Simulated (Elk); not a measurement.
An Elk run on TbZn with settings drawn from a wide range, so not all are converged; totals and levels move with the basis, and no second program has checked them. Theory: DFT, AM05, all-electron APW+lo, Dirac cores, scalar-relativistic bands (Elk 11.2.3 with local patches). Elk's input is in atomic units.

Command: `OMP_NUM_THREADS=1 elk`

```
tasks
  0
  110
  115
  15
  195

xctype
  30

rgkmax
  6

gmaxvr
  14

lmaxapw
  8

lmaxo
  6

lmaxi
  3

nrmtscf
  2

nempty
  4

epspot
  1e-07

epsengy
  1e-05

maxscl
  60

swidth
  0.008

stype
  1

lradstp
  4

mixtype
  1

hmaxvr
  6

nxlo
  2

reducebf
  0.5

spinpol
  .true.

tforce
  .false.

lorbcnd
  .true.

spincore
  .true.

sppath
  './'

avec
  6.77685906152 0.00000000000 0.00000000000
  0.00000000000 6.77685906152 0.00000000000
  0.00000000000 0.00000000000 6.77685906152

atoms
  2
  'Tb.in'
  1
  0.000000000000 0.000000000000 0.000000000000   0.000 0.000 -1.000
  'Zn.in'
  1
  0.500000000000 0.500000000000 0.500000000000   0.000 0.000 0.000

ngridk
  5 5 5
```

Muffin-tin radii in the species files: Zn 2.04, Tb 2.38 bohr.

Structure from Materials Project entry mp-836 (possibly hypothetical), not relaxed further. The listed cell was then made from it by scaling, straining or moving an atom.

What does the run give?

It refused before any iteration.
```
Error(init0): requested spin-polarised run with spin-unpolarised
 exchange-correlation functional
```

The Elk run behind this (2 atoms in its input) lasted 0.03 s of wall time on one thread (processor not recorded).
